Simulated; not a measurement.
# Te2Pt (Moncheite): optical response by level

How does Te2Pt (Moncheite) absorb light if electrons and holes don't interact? Plan: optics with PBE on 6×6×4; optics with r2SCAN on 6×6×4.

The COD entry's cell or inner coordinates are ideal or old and differ from later refinements, so a difference from it is no clean test against experiment.

Method: plane waves, PAW; no local fields, no excitons.

2 further runs of the same task are left out: 2 that didn't finish. Runs told in other sessions of the task aren't counted.

## (1) Starting point

It takes space group P-3m1 (No. 164, trigonal). The conventional cell has a = 4.038 Å, b = 4.038 Å, c = 5.311 Å, α = 90.00°, β = 90.00°, γ = 120.00°. Around Te (site symmetry 3m) lie 3 Pt at 2.70 Å. Pt (site symmetry -3m) is surrounded by 6 Te at 2.70 Å.

Structure file:

```xyz
3
Lattice="4.0382 0.0000 0.0000 -2.0191 3.4972 0.0000 0.0000 0.0000 5.3109" Properties=species:S:1:pos:R:3 pbc="T T T"
Te    0.0000    2.3314    1.3641
Te    2.0191    1.1657    3.9468
Pt    0.0000    0.0000    0.0000
```

Cell and atoms come from an earlier r2SCAN+rVV10 relaxation. No run includes spin-orbit coupling, which matters for Pt, Te.

## (2) Optics, PBE

input.yaml reads:

```yaml
crystal:
  lattice:
    - [4.0381735142, 0.0, 0.0]
    - [-2.0190867571, 3.4971608482, 0.0]
    - [0.0, 0.0, 5.3109405872]
  atoms:
    - { symbol: Te, position: [0.3333333333, 0.6666666667, 0.2568471026] }
    - { symbol: Te, position: [0.6666666667, 0.3333333333, 0.7431528974] }
    - { symbol: Pt, position: [0.0, 0.0, 0.0] }
kpoints:
  mp_grid: { grid: [6, 6, 4] }
hamiltonian:
  xc: pbe
scf:
  occupations: { method: fermi_dirac, width: 0.02 }
output:
  optics:
    e_range: [0, 12]
    de: 0.05
    sigma: 0.1
    bands: { spectra_wanted_up_to: 12 }
```

Run with:

```console
$ dft run input.yaml --threads 4 --pin off --max-ram 3686MiB --backend cpu --events-out ev --progress --plain --runs-dir out
```

Standard output:

```text
Warning: RAYON_NUM_THREADS=4 ignored (pool sized by the plan → 4); use --threads N
Engine: dft, x86_64-unknown-linux-gnu
Pseudopotentials: kind: paw
Pseudopotential: Te, paw, valence charge 16, recommended cutoff 420 eV (normal), Te.paw
Pseudopotential: Pt, paw, valence charge 18, recommended cutoff 420 eV (normal), Pt.paw
Functional definition: PBE
  parameter kappa = 0.804
  parameter beta = 0.06672455060314922
  exchange = pbe_x(kappa = kappa, mu = beta*pi^2/3)
  correlation = pbe_c(beta = beta)
Crystal: 3 atoms, lattice volume = 75.002 Å³
Basis set: ecut = 420 eV, 1433 PW (Γ)
Bands: 30, of which v1, the nominal top of the filled ones, is band 25 counted from 1 (24 counted from 0)
Symmetry: 12 space group operations
Space group: P-3m1 (ITA 164), of the structure as read, at distance tolerance 4.2e-5 Å
k-points: 24 of 144
Non-local potential: Te, projectors of the file, l = 0: 2, l = 1: 2, l = 2: 2, l = 3: 2
Non-local potential: Pt, projectors of the file, l = 0: 3, l = 1: 2, l = 2: 2, l = 3: 1
PAW form: soft (Blöchl's): semilocal exchange-correlation on the pseudo side does not see the compensation charge
PAW one-centre angular grid: Te, 590 points (default); XC on 64 Gauss nodes
PAW one-centre angular grid: Pt, 590 points (default); XC on 64 Gauss nodes
Initial density: superposition of atomic densities (neutral atoms: chi_scale 0, normalization atom), corrected by the library's trained network
Initial wavefunctions: pseudopotential atomic-orbital guess
Functional: x = pbe(κ = 0.804, μ = 0.2195149727645171), c = pbe(β = 0.06672455060314922)
SCF iter   1: F=—  HF=-26484.079028 eV  |F-HF|=—  |Δ(HF+E_count)|=         —  Δρ=2.99e-3  dr2=6.22e-3  ethr=1.77e-3  ⟨swp⟩=6.8  Hψ=3207  notcnv=0
preconditioner: auto → LDOS  [insulator: Δε(μ)=0.086 eV  Ē_g=8.909 eV  σ=0.020 eV  W_gap=0.78  n_scr=22 (ndim 8)  ℏωp=20.1 eV  f_vac=0.015  D(μ)=0.78/eV (n_scr^D=2)  ε∞_Penn≈6.1  β→1.0]
SCF iter   2: F=—  HF=-26484.080571 eV  |F-HF|=—  |Δ(HF+E_count)|=   1.54e-3  Δρ=2.73e-3  dr2=7.77e-3  ethr=1.24e-5  ⟨swp⟩=3.0  Hψ=1674  notcnv=0  defer=15
SCF iter   3: F=—  HF=-26484.078722 eV  |F-HF|=—  |Δ(HF+E_count)|=   1.85e-3  Δρ=4.96e-4  dr2=2.16e-4  ethr=1.24e-5  ⟨swp⟩=2.2  Hψ=1383  notcnv=0  defer=15
SCF iter   4: F=—  HF=-26484.078676 eV  |F-HF|=—  |Δ(HF+E_count)|=   4.59e-5  Δρ=7.74e-5  dr2=7.77e-6  ethr=4.32e-7  ⟨swp⟩=2.0  Hψ=1126  notcnv=0  defer=15
SCF iter   5: F=—  HF=-26484.078671 eV  |F-HF|=—  |Δ(HF+E_count)|=   4.60e-6  Δρ=2.79e-5  dr2=1.10e-6  ethr=1.55e-8  ⟨swp⟩=2.0  Hψ=1209  notcnv=0  defer=15
SCF iter   6: F=—  HF=-26484.078672 eV  |F-HF|=—  |Δ(HF+E_count)|=   4.94e-7  Δρ=4.96e-6  dr2=2.48e-8  ethr=2.19e-9  ⟨swp⟩=2.0  Hψ=1201  notcnv=0  defer=15
SCF iter   7: F=—  HF=-26484.078672 eV  |F-HF|=—  |Δ(HF+E_count)|=   1.30e-8  Δρ=1.25e-6  dr2=1.56e-9  ethr=4.97e-11  ⟨swp⟩=3.0  Hψ=1294  notcnv=0  defer=15
SCF iter   8: F=—  HF=-26484.078672 eV  |F-HF|=—  |Δ(HF+E_count)|=   1.17e-9  Δρ=1.99e-7  dr2=1.98e-11  ethr=3.13e-12  ⟨swp⟩=2.2  Hψ=1017  notcnv=0  defer=15
SCF iter   9: F=-26484.078672 eV  HF=-26484.078672 eV  |F-HF|=7.28e-12  |Δ(HF+E_count)|=  4.37e-11  Δρ=3.62e-8  dr2=6.42e-13  ethr=1.00e-12  ⟨swp⟩=5.8  Hψ=1995  notcnv=0
SCF 1 converged in 9 iterations: F = -26484.078672 eV  dr2 = 6.42e-13
NSCF: frozen V_eff on 24 k-points
Optics k sum: 0 of 24 k-points
[...]
output.optics: what the bands over the 50 summed would add to eps1, eps2 and the energy-loss function is held between a lower and an upper bound (7 Lanczos steps). eps1, eps2 and their loss function (loss_summed_bands) are given on every row as the summed bands alone make them. Along an axis, on a row where the two bounds hold the loss function to about 1 % of the greater of itself and 0.5 % of |1/eps|, its cell (loss_completed) is given, with the completed eps1 and eps2 that it is formed of (a cell that is left empty reads nan in the table and null in the record). The two bounds hold it so along every axis on all 240 rows up to 12.000 eV. The run works to bound the rows up to 12.000 eV and no higher ones: a peak of the loss function over that energy may be left empty with no warning. To have the run work for it, set output.optics.bands.spectra_wanted_up_to to a higher energy. perfect_screening_sum, loss_f_sum_n_eff and, beside carriers, perfect_screening_limit are those of loss_summed_bands: over the bounded function the two sums would run over rows that are not all bounded, and lack what the bands left out lay past the top of the energy grid. Bounded is said of the bands left out alone, which are those that the basis at basis.ecutwfc holds: it says nothing of that cutoff, of the k-point mesh, of what the sum inside its cells errs by (eps2_relative_error), of the factors of all_electron_strengths, nor of how far the SCF is converged. The bands left out are taken at the k-points, and what their mean over the points' cells stands off that by is in neither bound: the run's estimate of it, which the test of a row counts in, is 0.06 % of |eps| at the most among the values given; where the mean stood off by over 0.5 % the points' spread read 0.1 to 3 times that
SCF converged after 9 iterations
Free energy (F): -26484.078672 eV
Harris-Foulkes:  -26484.078672 eV  (|F-HF|=7.28e-12)
Internal energy: -26484.077587 eV  (E = F + TS)
E sigma→0 (E₀):  -26484.078129 eV
Entropy (-TS):   -0.001085 eV (-0.362 meV/atom)
Fermi energy:    13.364280 eV
--- Per-component energies (eV) ---
  E_band       = -716.458638
  E_kinetic    = 1000.927495
  E_local      = -4583.133840  (includes V_loc(G=0)·N_el)
  E_nonlocal   = -421.507091
  E_hartree    = 2424.792750
  E_xc         = -511.637047
  E_vxc        = -512.884530  (∫ρ·V_xc dr)
  E_paw        = -18779.237736  (= ΣΔE_a)
  E_vpaw       = -1049.446013  (= ΣTr[D̂ρ^β])
  E_aug_tail   = -0.000131  (compensation charges beyond the density's cutoff)
  E_ewald      = -5614.281985
  E_smearing   = -0.001085  (= −TS)
  E_closure    = 0.000000  (closes the sum)
  Σ components = -26484.078672   (vs F -26484.078672, Δ=0.00e0)
--- Band table (eV; the first three rows and the last of 24) ---
  k-point 0: bands = ["-85.7482", "-40.0033", "-40.0033", "-39.9267", "-24.1541", "-24.1541", "-24.1438", "-24.1410", "-24.1375", "-24.1375", "-24.1367", "-24.1367", "-24.1325", "-24.1325", "-0.5136", "2.6942", "6.7283", "7.7421", "7.7421", "9.6420", "9.6420", "10.6898", "12.9190", "12.9190", "14.4484", "14.4484", "14.7791", "16.2145", "17.5888", "19.3631"]
  k-point 1: bands = ["-85.7482", "-40.0033", "-40.0033", "-39.9267", "-24.1520", "-24.1520", "-24.1436", "-24.1411", "-24.1403", "-24.1403", "-24.1368", "-24.1368", "-24.1319", "-24.1319", "-0.2462", "1.9423", "7.7180", "7.7809", "7.7809", "9.6270", "9.6270", "10.7683", "12.5596", "12.5596", "13.4245", "15.0084", "15.0084", "16.6966", "18.4958", "19.0110"]
  k-point 2: bands = ["-85.7482", "-40.0033", "-40.0033", "-39.9267", "-24.1482", "-24.1482", "-24.1440", "-24.1440", "-24.1434", "-24.1413", "-24.1375", "-24.1375", "-24.1312", "-24.1312", "0.2647", "1.0709", "7.8210", "7.8210", "8.8006", "9.6140", "9.6140", "11.0758", "11.9269", "12.2912", "12.2912", "15.5672", "15.5672", "17.5235", "18.5407", "18.5407"]
  k-point 23: bands = ["-85.7482", "-40.0055", "-40.0055", "-39.9264", "-24.1490", "-24.1490", "-24.1464", "-24.1429", "-24.1365", "-24.1365", "-24.1357", "-24.1339", "-24.1339", "-24.1335", "1.7370", "1.7370", "7.4461", "7.4461", "7.5053", "9.3596", "9.3596", "9.3706", "9.8979", "10.7274", "10.7274", "15.7060", "15.7060", "19.1045", "19.9359", "19.9359"]
```

It took 2.1 min on 4 threads of Intel Xeon Platinum 8259CL at 2.50GHz (Skylake/Cascade Lake), shared host; peak memory 1 GiB.

optics.tsv begins:

```
# eps2_relative_error = 0.0024
# drude_weight_relative_error = 0.0104
# drude_damping_ev = 0e0
# drude_plasma_energy_squared_ev2(xx yy zz xy xz yz) = 19.469624 19.469624 17.334850 0.000000 0.000000 -0.000000
# drude_plasma_energy_ev(xx yy zz) = 4.412440 4.412440 4.163514
# f_sum_n_eff(xx yy zz) = 27.139987 27.139987 26.807514 of n_electrons = 50.000000
# n_bands = 50
# n_bands_set_by = photon_energy
# valid_up_to_ev = 19.573351
```

The dielectric function from optics.tsv (yy equals xx), one row in 6 (narrow peaks fall between the rows):

```
E (eV)  ε₂ xx  ε₂ zz     ε₁ xx     ε₁ zz
  0.05  14.48  15.61  -7695.30  -6851.70
  0.35  26.14  25.28    -92.86    -99.78
  0.65  50.08  35.31      3.36    -10.08
  0.95  47.95  25.63      0.57     -3.22
  1.25  45.08  22.41      2.36      7.04
  1.55  37.56  24.82     -6.30     10.53
  1.85  32.18  30.36     -9.35      5.31
  2.15  24.72  28.77    -15.62     -7.11
  2.45  15.35  19.59    -12.31     -8.07
  2.75  10.58  13.74     -9.09     -7.12
  3.05   8.21  10.68     -6.25     -6.32
  3.35   6.86   7.84     -3.85     -4.48
  3.65   6.27   6.01     -1.40     -2.30
  3.95   8.12   6.80     -0.32      1.63
  4.25   8.19  10.25     -1.54     -0.59
  4.55   6.81   7.98     -1.59     -2.64
  4.85   6.35   6.85     -0.63     -1.69
  5.15   6.64   6.54     -0.48     -1.69
  5.45   6.50   6.15     -0.34     -1.80
  5.75   6.82   5.51     -0.12     -1.89
  6.05   6.95   5.04     -1.49     -2.20
  6.35   6.13   4.11     -1.68     -2.01
  6.65   5.73   3.22     -0.96     -1.58
  6.95   6.55   2.83     -2.29     -0.73
  7.25   4.92   2.77     -3.39     -0.16
  7.55   3.39   3.13     -2.23      0.85
  7.85   3.16   3.88     -1.56      0.83
  8.15   3.20   4.68     -1.15      0.55
  8.45   3.02   4.22     -0.82     -0.59
  8.75   3.24   3.50     -0.38      0.00
  9.05   3.51   4.42     -0.63      0.12
  9.35   3.24   4.14     -0.46     -0.92
  9.65   3.93   3.72     -0.35     -1.21
  9.95   4.05   3.20     -1.04     -1.14
 10.25   3.50   2.91     -1.70     -1.03
 10.55   3.10   2.91     -1.70     -0.88
 10.85   2.66   2.77     -1.69     -0.94
 11.15   2.39   2.63     -1.47     -0.97
 11.45   2.27   2.44     -1.40     -0.94
 11.75   2.03   2.31     -1.34     -1.01
```

Tallest peaks of ε₂ (mean of the periodic axes): 28.5 at 0.20 eV, 48.1 at 0.75 eV, 38.0 at 1.30 eV. The bands are partly filled, so the low end hangs on the mesh and the damping.

## (3) Optics, r2SCAN

input.yaml, as its differences from that of step 2:

```diff
@@ -12,3 +12,3 @@
 hamiltonian:
-  xc: pbe
+  xc: r2scan
 scf:
@@ -21 +21,5 @@
     bands: { spectra_wanted_up_to: 12 }
+  write_density: true
+  write_potential: true
+  elf: true
+  volumetric_format: npy
```

Run with:

```console
$ dft run input.yaml --threads 4 --pin off --max-ram 3686MiB --backend cpu --events-out ev --progress --plain --runs-dir out
```

Standard output:

```text
Warning: RAYON_NUM_THREADS=4 ignored (pool sized by the plan → 4); use --threads N
Engine: dft, x86_64-unknown-linux-gnu
Pseudopotentials: kind: paw
Pseudopotential: Te, paw, valence charge 16, recommended cutoff 500 eV (meta_gga), Te.paw
Pseudopotential: Pt, paw, valence charge 18, recommended cutoff 500 eV (meta_gga), Pt.paw
Functional definition: r2SCAN
  parameter k0 = 0.174
  parameter k1 = 0.065
  parameter a1 = 4.9479
  exchange = r2scan_x(k0 = k0, k1 = k1, a1 = a1)
  correlation = r2scan_c
Crystal: 3 atoms, lattice volume = 75.002 Å³
Basis set: ecut = 500 eV, 1897 PW (Γ), exchange–correlation on 120×120×160 points (64 copies of the dense FFT grid, shifted against one another)
Bands: 30, of which v1, the nominal top of the filled ones, is band 25 counted from 1 (24 counted from 0)
Symmetry: 12 space group operations
Space group: P-3m1 (ITA 164), of the structure as read, at distance tolerance 4.2e-5 Å
k-points: 24 of 144
Non-local potential: Te, projectors of the file, l = 0: 2, l = 1: 2, l = 2: 2, l = 3: 2
Non-local potential: Pt, projectors of the file, l = 0: 3, l = 1: 2, l = 2: 2, l = 3: 1
PAW form: soft (Blöchl's): semilocal exchange-correlation on the pseudo side does not see the compensation charge
PAW frozen core: Te, regenerated for the run's functional (the file was generated under x = pbe(κ = 0.804, μ = 0.2195149727645171), c = pbe(β = 0.06672455060314922))
PAW frozen core: Pt, regenerated for the run's functional (the file was generated under x = pbe(κ = 0.804, μ = 0.2195149727645171), c = pbe(β = 0.06672455060314922))
PAW one-centre angular grid: Te, 590 points (default); XC on 160 Gauss nodes
PAW one-centre angular grid: Pt, 590 points (default); XC on 160 Gauss nodes
Initial density: superposition of atomic densities (neutral atoms: chi_scale 0, normalization atom), corrected by the library's trained network
Initial wavefunctions: pseudopotential atomic-orbital guess
Functional: x = r2scan, c = r2scan; τ floored in thin density (d = 2e-4 eV/Å³)
SCF iter   1: F=—  HF=-26527.689566 eV  |F-HF|=—  |Δ(HF+E_count)|=         —  Δρ=5.90e-3  dr2=3.36e-2  dr2_τ=3.42e-2  ethr=1.77e-3  ⟨swp⟩=7.0  Hψ=3229  notcnv=0
preconditioner: auto → LDOS  [insulator: Δε(μ)=0.180 eV  Ē_g=9.444 eV  σ=0.020 eV  W_gap=0.84  n_scr=22 (ndim 8)  ℏωp=20.1 eV  f_vac=0.015  D(μ)=0.59/eV (n_scr^D=2)  ε∞_Penn≈5.5  β→1.0]
SCF iter   2: F=—  HF=-26527.724394 eV  |F-HF|=—  |Δ(HF+E_count)|=   3.48e-2  Δρ=6.09e-3  dr2=4.94e-2  dr2_τ=6.99e-3  ethr=6.71e-5  ⟨swp⟩=3.1  Hψ=1680  notcnv=0  defer=15
SCF iter   3: F=—  HF=-26527.715624 eV  |F-HF|=—  |Δ(HF+E_count)|=   8.77e-3  Δρ=6.48e-4  dr2=3.17e-4  dr2_τ=6.35e-5  ethr=6.71e-5  ⟨swp⟩=3.0  Hψ=1077  notcnv=0  defer=15
SCF iter   4: F=—  HF=-26527.715681 eV  |F-HF|=—  |Δ(HF+E_count)|=   5.73e-5  Δρ=2.34e-4  dr2=5.55e-5  dr2_τ=1.51e-6  ethr=6.35e-7  ⟨swp⟩=2.0  Hψ=1209  notcnv=0  defer=15
SCF iter   5: F=—  HF=-26527.715662 eV  |F-HF|=—  |Δ(HF+E_count)|=   1.88e-5  Δρ=5.99e-5  dr2=3.83e-6  dr2_τ=2.15e-7  ethr=1.11e-7  ⟨swp⟩=2.0  Hψ=1209  notcnv=0  defer=15
SCF iter   6: F=—  HF=-26527.715649 eV  |F-HF|=—  |Δ(HF+E_count)|=   1.28e-5  Δρ=1.04e-5  dr2=7.59e-8  dr2_τ=1.25e-8  ethr=7.66e-9  ⟨swp⟩=2.0  Hψ=1209  notcnv=0  defer=15
SCF iter   7: F=—  HF=-26527.715649 eV  |F-HF|=—  |Δ(HF+E_count)|=   1.99e-9  Δρ=3.05e-6  dr2=4.26e-9  dr2_τ=2.73e-10  ethr=1.52e-10  ⟨swp⟩=2.0  Hψ=1210  notcnv=0  defer=15
SCF iter   8: F=—  HF=-26527.715649 eV  |F-HF|=—  |Δ(HF+E_count)|=   7.67e-9  Δρ=5.46e-7  dr2=1.72e-10  dr2_τ=9.78e-12  ethr=8.51e-12  ⟨swp⟩=2.5  Hψ=1123  notcnv=0  defer=15
SCF iter   9: F=-26527.715649 eV  HF=-26527.715649 eV  |F-HF|=1.46e-11  |Δ(HF+E_count)|=  3.06e-10  Δρ=8.41e-8  dr2=4.12e-12  dr2_τ=3.57e-13  ethr=1.00e-12  ⟨swp⟩=5.1  Hψ=2817  notcnv=0
SCF 1 converged in 9 iterations: F = -26527.715649 eV  dr2 = 4.12e-12
NSCF: frozen V_eff on 24 k-points
Optics k sum: 0 of 24 k-points
[...]
output.optics: what the bands over the 50 summed would add to eps1, eps2 and the energy-loss function is held between a lower and an upper bound (8 Lanczos steps). eps1, eps2 and their loss function (loss_summed_bands) are given on every row as the summed bands alone make them. Along an axis, on a row where the two bounds hold the loss function to about 1 % of the greater of itself and 0.5 % of |1/eps|, its cell (loss_completed) is given, with the completed eps1 and eps2 that it is formed of (a cell that is left empty reads nan in the table and null in the record). The two bounds hold it so along every axis on all 240 rows up to 12.000 eV. The run works to bound the rows up to 12.000 eV and no higher ones: a peak of the loss function over that energy may be left empty with no warning. To have the run work for it, set output.optics.bands.spectra_wanted_up_to to a higher energy. perfect_screening_sum, loss_f_sum_n_eff and, beside carriers, perfect_screening_limit are those of loss_summed_bands: over the bounded function the two sums would run over rows that are not all bounded, and lack what the bands left out lay past the top of the energy grid. Bounded is said of the bands left out alone, which are those that the basis at basis.ecutwfc holds: it says nothing of that cutoff, of the k-point mesh, of what the sum inside its cells errs by (eps2_relative_error), of the factors of all_electron_strengths, nor of how far the SCF is converged. The bands left out are taken at the k-points, and what their mean over the points' cells stands off that by is in neither bound: the run's estimate of it, which the test of a row counts in, is 0.05 % of |eps| at the most among the values given; where the mean stood off by over 0.5 % the points' spread read 0.1 to 3 times that
SCF converged after 9 iterations
Free energy (F): -26527.715649 eV
Harris-Foulkes:  -26527.715649 eV  (|F-HF|=1.46e-11)
Internal energy: -26527.714858 eV  (E = F + TS)
E sigma→0 (E₀):  -26527.715254 eV
Entropy (-TS):   -0.000792 eV (-0.264 meV/atom)
Fermi energy:    13.266950 eV
--- Per-component energies (eV) ---
  E_band       = -760.774058
  E_kinetic    = 1000.006343
  E_local      = -4586.130810  (includes V_loc(G=0)·N_el)
  E_nonlocal   = -419.798240
  E_hartree    = 2426.995493
  E_xc         = -481.549701
  E_vxc        = -562.780191  (∫ρ·V_xc dr)
  E_paw        = -18853.294247  (= ΣΔE_a)
  E_vpaw       = -1081.480237  (= ΣTr[D̂ρ^β])
  E_aug_tail   = 0.000072  (compensation charges beyond the density's cutoff)
  E_vtau       = 35.417986  (kinetic-family band-sum trace: ∫τ·v_τ [+ j·A + Jᵃ·Aᵃ] dr)
  E_ewald      = -5614.281985
  E_core_change = 0.338216  (= ΣΔE_core)
  E_smearing   = -0.000792  (= −TS)
  E_closure    = -0.000000  (closes the sum)
  Σ components = -26527.715649   (vs F -26527.715649, Δ=0.00e0)
--- Band table (eV; the first three rows and the last of 24) ---
  k-point 0: bands = ["-88.0681", "-41.7114", "-41.7114", "-41.6300", "-25.2159", "-25.2159", "-25.2003", "-25.1972", "-25.1967", "-25.1967", "-25.1952", "-25.1952", "-25.1891", "-25.1891", "-1.1982", "2.2193", "6.2853", "7.3243", "7.3243", "9.2743", "9.2743", "10.3686", "12.7126", "12.7126", "14.3588", "14.3588", "14.7018", "16.4702", "17.9804", "19.5687"]
  k-point 1: bands = ["-88.0681", "-41.7114", "-41.7114", "-41.6300", "-25.2136", "-25.2136", "-25.2001", "-25.1980", "-25.1980", "-25.1973", "-25.1972", "-25.1972", "-25.1881", "-25.1881", "-0.9163", "1.4068", "7.3314", "7.3667", "7.3667", "9.2585", "9.2585", "10.4740", "12.3343", "12.3343", "13.3715", "14.9478", "14.9478", "16.9514", "18.8102", "19.1793"]
  k-point 2: bands = ["-88.0681", "-41.7114", "-41.7114", "-41.6300", "-25.2100", "-25.2100", "-25.2017", "-25.2017", "-25.1998", "-25.1978", "-25.1978", "-25.1975", "-25.1874", "-25.1874", "-0.3779", "0.4791", "7.4106", "7.4106", "8.4244", "9.2445", "9.2445", "10.8902", "11.7983", "12.0514", "12.0514", "15.5344", "15.5344", "17.7656", "18.6744", "18.6744"]
  k-point 23: bands = ["-88.0680", "-41.7140", "-41.7140", "-41.6297", "-25.2088", "-25.2088", "-25.2076", "-25.2028", "-25.1947", "-25.1947", "-25.1935", "-25.1904", "-25.1898", "-25.1898", "1.1852", "1.1852", "7.0600", "7.0600", "7.0761", "9.0462", "9.0462", "9.0708", "9.5216", "10.4008", "10.4008", "15.6957", "15.6957", "19.3002", "20.3114", "20.3114"]
```

It took 1.9 min on 4 threads of Intel Xeon Platinum 8259CL at 2.50GHz (Skylake/Cascade Lake), shared host; peak memory 1.2 GiB.

optics.tsv begins:

```
# eps2_relative_error = 0.0020
# drude_weight_relative_error = 0.0149
# drude_damping_ev = 0e0
# drude_plasma_energy_squared_ev2(xx yy zz xy xz yz) = 17.073871 17.073871 15.864494 0.000000 0.000000 -0.000000
# drude_plasma_energy_ev(xx yy zz) = 4.132054 4.132054 3.983026
# f_sum_n_eff(xx yy zz) = 28.385102 28.385102 28.038090 of n_electrons = 50.000000
# n_bands = 50
# n_bands_set_by = photon_energy
# valid_up_to_ev = 20.452370
```

The dielectric function from optics.tsv (yy equals xx), one row in 8 (narrow peaks fall between the rows):

```csv
E (eV),ε₂ xx,ε₂ zz,ε₁ xx,ε₁ zz
0.05,12.57,16.57,-6752.60,-6275.50
0.45,20.37,15.37,-24.88,-38.56
0.85,51.91,33.37,17.33,4.00
1.25,41.14,20.93,4.50,3.72
1.65,34.32,21.16,-3.99,10.60
2.05,28.76,27.15,-7.58,5.41
2.45,17.79,21.35,-12.45,-6.46
2.85,11.32,14.38,-9.00,-6.82
3.25,7.89,10.04,-5.81,-5.76
3.65,6.10,6.91,-3.04,-3.67
4.05,6.22,4.96,0.02,-0.43
4.45,7.87,9.06,-0.67,1.13
4.85,6.52,7.42,-1.37,-2.08
5.25,5.67,6.36,-0.25,-1.14
5.65,6.24,6.05,-0.08,-1.36
6.05,6.27,5.27,-0.11,-1.66
6.45,6.79,4.68,-1.19,-1.92
6.85,5.37,3.62,-1.67,-1.63
7.25,5.67,2.72,-0.81,-0.94
7.65,4.94,2.56,-2.98,-0.12
8.05,3.10,2.83,-1.92,0.93
8.45,3.03,3.69,-1.12,1.05
8.85,2.90,4.22,-0.83,0.14
9.25,3.02,3.33,-0.25,0.17
9.65,3.29,4.40,-0.50,0.18
10.05,3.19,3.88,-0.06,-0.80
10.45,3.83,3.26,-0.64,-1.07
10.85,3.47,2.79,-1.34,-0.90
11.25,2.98,2.79,-1.48,-0.72
11.65,2.42,2.64,-1.41,-0.78
```

Tallest peaks of ε₂ (mean of the periodic axes): 46.5 at 0.90 eV, 34.6 at 1.35 eV, 29.8 at 1.80 eV.

## (4) The levels side by side

```tsv
level	mesh	tallest peak of ε₂	time
PBE	6×6×4	48.1 at 0.75 eV	2.1 min
r2SCAN	6×6×4	46.5 at 0.90 eV	1.9 min
```

## (5) What came out

| quantity | value |
| --- | --- |
| tallest peak of ε₂, PBE | 48.1 at 0.75 eV |
| tallest peak of ε₂, r2SCAN | 46.5 at 0.90 eV |

What this shows: The bands overlap (by 1.2 to 1.3 eV on the mesh), so no ε∞ is quoted there; free carriers add a Drude term, which without damping shows in ε₁ alone. For such bands the peaks and the Drude weight on a 6×6×4 mesh aren't converged.
